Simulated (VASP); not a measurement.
Runs of VASP 6.6.1 on TlCl. The structure is cubic, space group Fm-3m (No. 225). Conventional cell: a = 6.439 Å, b = 6.439 Å, c = 6.439 Å, α = 90.00°, β = 90.00°, γ = 90.00°. Tl (site symmetry m-3m) is surrounded by 6 Cl at 3.22 Å. Cl (site symmetry m-3m) is surrounded by 6 Tl at 3.22 Å. The cell comes from a database or a generator and needn't be the stable form of this composition.

```csv
level,gap on the mesh (eV),pressure (GPa)
PBE,2.72,(c)
AM05,2.73,-0.1
r2SCAN,3.03,-0.1
SCAN,2.98,-0.4
PW91,2.70,0.6
RPBE,2.92,(b)
BLYP,2.76,(a)
TPSS,2.91,0.6
```

Alike in all rows: task band structure; potentials or basis VASP PAW PBE potentials, release 64 (Tl_d, Cl); no spin polarisation; cell as given; k mesh 7 × 7 × 7; cutoff (eV) 520; smearing fermi-dirac 0.05 eV.

**Question.** Fill in the values left out.

**Answer.** (a) 2.3; (b) 2.6; (c) 0.8.

Caveats: spin-orbit coupling is left out, which as a rule narrows the gap of such compounds by several tenths of an eV; the mesh misses the band edges, which the band path finds closer together; the PAW data sets were made with another functional, which shifts forces and pressure a little (some runs).

A k mesh can miss the band edges, and the runs leave out spin-orbit coupling on Tl.

Timing: 8 timed runs behind this (inputs of 2 atoms) took 52 s to 4.1 min of wall time each (median 56 s), on one MPI rank of Intel Xeon 6975P-C (Granite Rapids). Of these: PW91 band structure, 52 s; RPBE band structure, 53 s; SCAN band structure, 3.4 min; TPSS band structure, 4.1 min. Each time covers all that its run computed. The hosts were shared with other jobs, which can slow a run.
